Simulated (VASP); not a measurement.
# Au (I4/mmm) in VASP: notebook

The runs below take Au through relaxation of cell and atoms, single point, with r2SCAN.

All numbers are computed with VASP 6.6.1; they aren't measurements. Logs are shortened: lines on timing, memory, paths and dates and some standing lists are left out, and cuts for length are marked.

### 1 Starting point

It takes space group I4/mmm (No. 139, tetragonal). Conventional cell: a = 2.917 Å, b = 2.917 Å, c = 4.438 Å, α = 90.00°, β = 90.00°, γ = 90.00°. Au (site symmetry 4/mmm) is surrounded by 12 Au at 2.92 to 3.03 Å.

The cell was built by a generator and needn't be a form met in nature.

### 2 Relaxation of cell and atoms, r2SCAN

Contents of POSCAR:

```
Au
1.0
   -1.4584792887      1.4584792887      2.2188634728
    1.4584792887     -1.4584792887      2.2188634728
    1.4584792887      1.4584792887     -2.2188634728
Au
1
Direct
    0.0000000000      0.0000000000      0.0000000000
```

Contents of INCAR.step1:

```
SYSTEM = Au
PREC = Accurate
ENCUT = 600
ISMEAR = 0
SIGMA = 0.1
LREAL = .False.
LASPH = .True.
NELM = 80
GGA = PE
ALGO = Normal
EDIFF = 1E-4
LWAVE = .True.
LCHARG = .False.
```

Contents of INCAR.step2:

```
SYSTEM = Au
PREC = Accurate
ENCUT = 600
EDIFF = 1E-6
ISMEAR = 0
SIGMA = 0.1
LREAL = .False.
LASPH = .True.
NELM = 80
ALGO = Normal
ISIF = 3
LWAVE = .False.
LCHARG = .False.
METAGGA = R2SCAN
LMIXTAU = .True.
IBRION = 2
NSW = 90
EDIFFG = -0.04
ISTART = 1
```

Contents of KPOINTS:

```
Automatic mesh
0
Gamma
  8 8 8
  0 0 0
```

Potentials or basis: VASP PAW PBE potentials, release 64 (Au).

Launch:

```console
$ cat potpaw_PBE.64/Au/POTCAR > POTCAR
$ cp INCAR.step1 INCAR
$ mpirun -np 1 vasp_std > vasp.out
$ cp INCAR.step2 INCAR
$ mpirun -np 1 vasp_std > vasp.out
```

OUTCAR:

```text
SYSTEM = Au
   PREC = Accurate
   ENCUT = 600
   EDIFF = 1E-6
   ISMEAR = 0
   LREAL = .False.
   LASPH = .True.
   NELM = 80
   ISIF = 3
   METAGGA = R2SCAN
   IBRION = 2
   NSW = 90
   EDIFFG = -0.04
   ISTART = 1

 ion  position               nearest neighbor table
   1  0.000  0.000  0.000-

  LATTYP: Found a body centered tetragonal cell.
 ALAT       =     2.9169585774
 C/A-ratio  =     1.5213541186

  Lattice vectors:

 A1 = (  -1.4584792887,   1.4584792887,   2.2188634728)
 A2 = (   1.4584792887,  -1.4584792887,   2.2188634728)
 A3 = (   1.4584792887,   1.4584792887,  -2.2188634728)

Analysis of symmetry for initial positions (statically):
=====================================================================
 Subroutine PRICEL returns:
 Original cell was already a primitive cell.

 Routine SETGRP: Setting up the symmetry group for a
 body centered tetragonal supercell.

 Subroutine GETGRP returns: Found 16 space group operations
 (whereof 16 operations were pure point group operations)
 out of a pool of 16 trial point group operations.

The static configuration has the point symmetry D_4h.

Analysis of symmetry for dynamics (positions and initial velocities):
=====================================================================
 Subroutine PRICEL returns:
 Original cell was already a primitive cell.

 Routine SETGRP: Setting up the symmetry group for a
 body centered tetragonal supercell.

 Subroutine GETGRP returns: Found 16 space group operations
 (whereof 16 operations were pure point group operations)
 out of a pool of 16 trial point group operations.

The dynamic configuration has the point symmetry D_4h.

 Subroutine INISYM returns: Found 16 space group operations
 (whereof 16 operations are pure point group operations),
 and found     1 'primitive' translations

----------------------------------------------------------------------------------------

                                     Primitive cell

  volume of cell :      18.8795

  direct lattice vectors                    reciprocal lattice vectors
    -1.458479289  1.458479289  2.218863473     0.000000000  0.342822832  0.225340588
     1.458479289 -1.458479289  2.218863473     0.342822832  0.000000000  0.225340588
     1.458479289  1.458479289 -2.218863473     0.342822832  0.342822832  0.000000000

  length of vectors
     3.029468399  3.029468399  3.029468399     0.410250990  0.410250990  0.484824698

[... 86 lines left out ...]
   POTIM  = 0.5000    time-step for ionic-motion
   TEBEG  =    0.0;   TEEND  =   0.0 temperature during run
   PSTRESS=    0.0 pullay stress
   NELECT =      11.0000    total number of electrons
   NUPDOWN=      -1.0000    fix difference up-down
   EMIN   =  10.00;   EMAX   =-10.00  energy-range for DOS
   EFERMI =   0.00;   METHOD = LEGACY
   ISMEAR =     0;   SIGMA  =   0.10  broadening in eV -4-tet -1-fermi 0-gaus
   EFERMI_NEDOS =   21; number of points for ismear=-14 and -15
   IALGO  =     38    algorithm
   IMIX   =      4    mixing-type and parameters
     AMIX     =   0.40;   BMIX     =  1.00
     AMIX_MAG =   1.60;   BMIX_MAG =  1.00
  volume/ion in A,a.u.               =      18.88       127.41
  Fermi-wavevector in a.u.,A,eV,Ry     =   1.367336  2.583891 25.437570  1.869609
  Thomas-Fermi vector in A             =   2.493398
   LORBIT       =      0    0 simple, 1 ext, 2 COOP (PROOUT), +10 PAW based schemes
   METAGGA = R2SCAN    functional components
   LHFCALC =     F    Hartree Fock is set to
   AEXX    =    0.0000 exact exchange contribution
   IVDW    =     0    specifies the selected vdW correction
   LEPSILON=     F    determine dielectric tensor
   LRPA    =     F    only Hartree local field effects (RPA)
 conjugate gradient relaxation of ions
 non-spin polarized calculation
 Gauss-broadening in eV      SIGMA  =   0.10
  energy-cutoff  :      600.00
  volume of cell :       18.88
 maximum number of plane-waves:       652
   NGX = 13   NGY = 13   NGZ = 13

--------------------------------------- Ionic step        1  -------------------------------------------

 number of electron      10.9999999 magnetization

 Free energy of the ion-electron system (eV)
  ---------------------------------------------------
  ext. energy  EPLUGINS =         0.00000000
  ---------------------------------------------------
  free energy    TOTEN  =       -50.53286464 eV

  energy without entropy =      -50.53125176  energy(sigma->0) =      -50.53205820

------------------------ aborting loop because EDIFF is reached ----------------------------------------

  FORCE on cell =-STRESS in cart. coord.  units (eV):
  Direction    XX          YY          ZZ          XY          YZ          ZX
  --------------------------------------------------------------------------------------
  -------------------------------------------------------------------------------------
  Total       -1.0450679     -1.0450679     -0.8742774      0.0000000      0.0000000      0.0000000
  in kB      -88.6878218    -88.6878218    -74.1939932      0.0000000      0.0000000      0.0000000
  external PRESSURE =     -83.8565456 kB  Pullay stress =       0.0000000 kB
[... 22 lines left out ...]
--------------------------------------- Ionic step        2  -------------------------------------------

 number of electron      11.0000000 magnetization

 E-fermi :  10.1657     XC(G=0): -13.9392

 val. band max:       10.0356690437   @ k =  -0.1250   0.3750   0.1250
 cond. band min:      10.1719575501   @ k =   0.5000   0.2500   0.1250
 fundamental gap:      0.1362885064
 Fermi energy:        10.1657083149

 k-point     1 :       0.0000    0.0000    0.0000
  band No.  band energies     occupation
      1      -0.5073      2.00000
      2       4.3202      2.00000
      3       5.1882      2.00000
      4       5.1882      2.00000
      5       6.0539      2.00000
      6       6.9532      2.00000
      7      25.4476      0.00000
      8      28.7185      0.00000
      9      30.2124      0.00000
[... 415 lines left out ...]
--------------------------------------- Ionic step        6  -------------------------------------------

 number of electron      11.0000001 magnetization

 Free energy of the ion-electron system (eV)
  ---------------------------------------------------
  ext. energy  EPLUGINS =         0.00000000
  ---------------------------------------------------
  free energy    TOTEN  =       -50.56846820 eV

  energy without entropy =      -50.56635701  energy(sigma->0) =      -50.56741260

 E-fermi :   8.8204     XC(G=0): -13.3701

 val. band max:        8.8123147566   @ k =   0.5000   0.2500   0.1250
 cond. band min:       8.8953381398   @ k =  -0.1250   0.5000   0.1250
 fundamental gap:      0.0830233832
 Fermi energy:         8.8204291556

 k-point     1 :       0.0000    0.0000    0.0000
  band No.  band energies     occupation
      1      -0.9552      2.00000
      2       3.3985      2.00000
      3       4.3161      2.00000
      4       4.3161      2.00000
      5       4.9149      2.00000
      6       5.8517      2.00000
      7      24.2609      0.00000
      8      27.0462      0.00000
      9      28.4532      0.00000
[... 304 lines left out ...]
  FREE ENERGIE OF THE ION-ELECTRON SYSTEM (eV)
  ---------------------------------------------------
  free  energy   TOTEN  =       -50.5684681969 eV

  energy  without entropy=      -50.5663570076  energy(sigma->0) =      -50.56741260

 reached required accuracy - stopping structural energy minimisation
```

Run time: 60 s. Hardware: 1 thread of Intel Xeon 6975P-C (Granite Rapids), shared host; peak memory 0.16 GiB.

Results:

```
Free energy                            : -50.5685 eV
Relaxed volume                         : 17.66 Å³/atom
Relaxed cell                           : a = 2.978 Å, b = 2.978 Å, c = 2.978 Å, α = 123.25°, β = 123.25°, γ = 84.46°
Space group after relaxing (to 0.05 Å) : I4/mmm (No. 139)
Energy gained by relaxing              : 35.6 meV/atom
Ionic steps                            : 6
Pressure after relaxing                : 0.1 GPa
Band gap on the k mesh                 : none (metal or under the smearing width)
```

Step by step:
| step | energy change (eV) | largest force (eV/Å) | pressure (GPa) | volume (Å³) |
| --- | --- | --- | --- | --- |
| 1 | 0.0000 | 0.0000 | -8.39 | 18.88 |
| 2 | 0.0250 | 0.0000 | 15.60 | 16.31 |
| 3 | -0.0348 | 0.0000 | -0.10 | 17.68 |
| 4 | -0.0348 | 0.0000 | 0.12 | 17.65 |
| 5 | -0.0352 | 0.0000 | 0.10 | 17.66 |
| 6 | -0.0356 | 0.0000 | 0.10 | 17.66 |

Final structure:
```
Au
1.0
    -1.41513    1.41513    2.20489
     1.41513   -1.41513    2.20489
     1.41513    1.41513   -2.20489
Au
1
Direct
  0.00000 0.00000 0.00000
```

Caveat: the k mesh is coarse (spacing up to 0.38 Å⁻¹), so the values aren't converged; the PAW data sets were made with another functional, which shifts forces and pressure a little. The run has no spin-orbit coupling, so splittings on Au are missing.

### 3 Single point, r2SCAN

This run uses another cell than the first one, of 17.46 Å³/atom, 0.925 times its volume.

Contents of POSCAR:

```
Au
1.0
    1.5744115977      0.9089869598      2.0330835744
   -1.5744115977      0.9089869598      2.0330835744
    0.0000000000     -1.8179739195      2.0330835744
Au
1
Direct
    0.0000000000      0.0000000000      0.0000000000
```

Contents of INCAR.step1:

```
PREC = Accurate
ENCUT = 520
ISMEAR = 0
SIGMA = 0.1
LREAL = F
LASPH = T
NELM = 100
NBANDS = 12
GGA = PE
ALGO = Normal
EDIFF = 1E-4
LWAVE = T
LCHARG = F
```

Contents of INCAR.step2:

```
PREC = Accurate
ENCUT = 520
EDIFF = 1E-6
ISMEAR = 0
SIGMA = 0.1
LREAL = F
LASPH = T
NELM = 100
ALGO = Normal
ISIF = 2
LWAVE = F
LCHARG = F
METAGGA = R2SCAN
LMIXTAU = T
NBANDS = 12
ISTART = 1
```

Contents of KPOINTS:

```
Automatic mesh
0
Gamma
  9 9 9
```

Potentials or basis: VASP PAW PBE potentials, release 64 (Au).

Launch:

```console
$ cat potpaw_PBE.64/Au/POTCAR > POTCAR
$ cp INCAR.step1 INCAR
$ mpirun -np 1 vasp_std > vasp.out
$ cp INCAR.step2 INCAR
$ mpirun -np 1 vasp_std > vasp.out
```

OUTCAR:

```text
PREC = Accurate
   ENCUT = 520
   EDIFF = 1E-6
   ISMEAR = 0
   LREAL = F
   LASPH = T
   NELM = 100
   ISIF = 2
   METAGGA = R2SCAN
   ISTART = 1

 ion  position               nearest neighbor table
   1  0.000  0.000  0.000-

  LATTYP: Found a trigonal (rhomboedric) cell.
 ALAT       =     2.7273536611
 COS(alpha) =     0.3335253405

  Lattice vectors:

 A1 = (   1.5744115977,   0.9089869598,   2.0330835744)
[... 540 lines left out ...]
     11      31.4177      0.00000
     12      35.9007      0.00000

 [... further k-points ...]

------------------------ aborting loop because EDIFF is reached ----------------------------------------

  FORCE on cell =-STRESS in cart. coord.  units (eV):
  Direction    XX          YY          ZZ          XY          YZ          ZX
  --------------------------------------------------------------------------------------
  -------------------------------------------------------------------------------------
  Total        0.5973386      0.5973386      1.6936545      0.0000000      0.0000000     -0.0000000
  in kB       54.8212252     54.8212252    155.4364931      0.0000000      0.0000000     -0.0000000
  external PRESSURE =      88.3596478 kB  Pullay stress =       0.0000000 kB

 VOLUME and BASIS-vectors are now :
 -----------------------------------------------------------------------------
  energy-cutoff  :      520.00
  volume of cell :       17.46
      direct lattice vectors                 reciprocal lattice vectors
     1.574411598  0.908986960  2.033083574     0.317578961  0.183354299  0.163954565
    -1.574411598  0.908986960  2.033083574    -0.317578961  0.183354299  0.163954565
     0.000000000 -1.817973919  2.033083574     0.000000000 -0.366708598  0.163954565

 POSITION                                       TOTAL-FORCE (eV/Angst)
 -----------------------------------------------------------------------------------
      0.00000      0.00000      0.00000         0.000000      0.000000     -0.000000
 -----------------------------------------------------------------------------------
    total drift:                               -0.000000      0.000000      0.000000

  FREE ENERGIE OF THE ION-ELECTRON SYSTEM (eV)
  ---------------------------------------------------
  free  energy   TOTEN  =       -50.4809785741 eV

  energy  without entropy=      -50.4767612665  energy(sigma->0) =      -50.47886992
```

OSZICAR.step1:

```text
N       E                     dE             d eps       ncg     rms          rms(c)
DAV:   1     0.505638565787E+02    0.50564E+02   -0.54328E+03  2112   0.807E+02
DAV:   2    -0.260196501554E+01   -0.53166E+02   -0.50291E+02  2384   0.189E+02
DAV:   3    -0.335746813235E+01   -0.75550E+00   -0.75472E+00  2468   0.216E+01
DAV:   4    -0.336016854635E+01   -0.27004E-02   -0.27003E-02  2436   0.147E+00
DAV:   5    -0.336018973567E+01   -0.21189E-04   -0.21189E-04  2472   0.126E-01    0.925E+00
DAV:   6    -0.310320243115E+01    0.25699E+00   -0.70405E-01  2256   0.669E+00    0.594E+00
DAV:   7    -0.308463478648E+01    0.18568E-01   -0.59989E-02  2456   0.197E+00    0.284E+00
DAV:   8    -0.308222268379E+01    0.24121E-02   -0.19668E-03  2276   0.382E-01    0.245E-01
DAV:   9    -0.308220861663E+01    0.14067E-04   -0.13807E-05  1488   0.338E-02
   1 F= -.30822086E+01 E0= -.30800177E+01  d E =-.438188E-02
```

Wall time 20 s (1 thread of Intel Xeon 6975P-C (Granite Rapids), shared host); peak memory 0.14 GiB.

What came out:

```yaml
Free_energy: -50.4810 eV
Pressure: 8.8 GPa
Band_gap_on_the_k_mesh: none (metal or under the smearing width)
```

Stress tensor (GPa, compression positive):
```
 5.48  0.00  0.00
 0.00  5.48  0.00
 0.00  0.00 15.54
```

Caveat: the PAW data sets were made with another functional, which shifts forces and pressure a little.

### 4 Single point, r2SCAN

Contents of POSCAR:

```
Au
1.0
    2.8154890579      0.0000000000      0.0000000000
   -0.0129553469      2.8201795887      0.0000000000
   -1.1378916452     -1.1854109603      4.9240140333
Au
2
Direct
    0.3271380000      0.3340380000      0.7259450000
    0.6728620000      0.6659620000      0.2740550000
```

Contents of INCAR.step1:

```
SYSTEM = Au
PREC = Accurate ; ENCUT = 520
ISMEAR = 0 ; SIGMA = 0.1
LREAL = .False. ; LASPH = .True.
NELM = 80 ; NBANDS = 18
GGA = PE ; ALGO = Normal
EDIFF = 1E-4 ; LWAVE = .True.
LCHARG = .False.
```

Contents of INCAR.step2:

```
SYSTEM = Au
PREC = Accurate ; ENCUT = 520
EDIFF = 1E-7 ; ISMEAR = 0
SIGMA = 0.1 ; LREAL = .False.
LASPH = .True. ; NELM = 80
ALGO = Normal ; ISIF = 2
LWAVE = .False. ; LCHARG = .False.
METAGGA = R2SCAN ; LMIXTAU = .True.
NBANDS = 18 ; ISTART = 1
```

Contents of KPOINTS:

```
Automatic mesh
0
Gamma
  6 6 4
  0 0 0
```

Launch:

```console
$ cat potpaw_PBE.64/Au/POTCAR > POTCAR
$ cp INCAR.step1 INCAR
$ mpirun -np 1 vasp_std > vasp.out
$ cp INCAR.step2 INCAR
$ mpirun -np 1 vasp_std > vasp.out
```

Wall time 2.7 min (1 thread of Intel Xeon Platinum 8488C (Sapphire Rapids), shared host); peak memory 0.19 GiB.

Results (log left out):

```yaml
Free_energy: -101.0206 eV
Pressure: -4.7 GPa
Largest_force: 0.032 eV/Å
Band_gap_on_the_k_mesh: none (metal or under the smearing width)
```

Forces in eV/Å, atoms in the order of the input:
```
Au  -0.024 -0.020 -0.001
Au   0.024  0.020  0.001
```

Stress tensor (GPa, compression positive):
```
-6.46  0.38  0.75
 0.38 -6.71  0.69
 0.75  0.69 -1.07
```

Levels at points of the mesh, in eV from the Fermi level:
```
           k point  band 8  band 9  band 10  band 11  band 12  band 13  band 14  band 15
(0.00, 0.00, 0.00)   -2.74   -2.66    -2.46    -2.07     0.01     2.59    14.43    14.56
(0.50, 0.00, 0.00)   -3.19   -2.74    -2.22     0.29     0.95     2.83     5.55     9.95
(0.00, 0.50, 0.00)   -3.13   -2.71    -2.26     0.23     0.96     2.68     5.51     9.91
(0.50, 0.50, 0.00)   -1.73   -1.19    -1.17     2.74     4.68     6.01     6.74     7.38
(0.00, 0.00, 0.50)   -3.37   -2.41    -2.17    -2.03    -1.98     9.57    11.85    12.77
(0.50, 0.00, 0.50)   -2.82   -2.43    -2.25    -0.12     1.27     1.57     4.91    10.14
(0.00, 0.50, 0.50)   -2.82   -2.42    -2.31    -0.09     1.27     1.58     4.95    10.12
(0.50, 0.50, 0.50)   -2.00   -1.20    -1.16     3.07     5.31     5.56     6.71     7.26
```

Caveat: the k mesh is coarse (spacing up to 0.38 Å⁻¹), so the values aren't converged; the PAW data sets were made with another functional, which shifts forces and pressure a little.

### 5 Overview

| task | cell | k mesh | cutoff (eV) | mesh quality | gap on the mesh (eV) | pressure (GPa) |
| --- | --- | --- | --- | --- | --- | --- |
| relaxation of cell and atoms | relaxed | 8 × 8 × 8 | 600 | coarse | none | 0.1 |
| single point | R-3m, 17.46 Å³/atom | 9 × 9 × 9 | 520 | not flagged | none | 8.8 |
| single point | P-1, 19.55 Å³/atom | 6 × 6 × 4 | 520 | coarse | none | -4.7 |

Alike in all rows: level r2SCAN; potentials or basis VASP PAW PBE potentials, release 64 (Au); no spin polarisation; smearing gaussian 0.1 eV.

Caveats: some runs use coarse meshes; the PAW data sets were made with another functional, which shifts forces and pressure a little.

Total energies depend on the potentials used, so only differences within one code and one set of settings carry meaning.
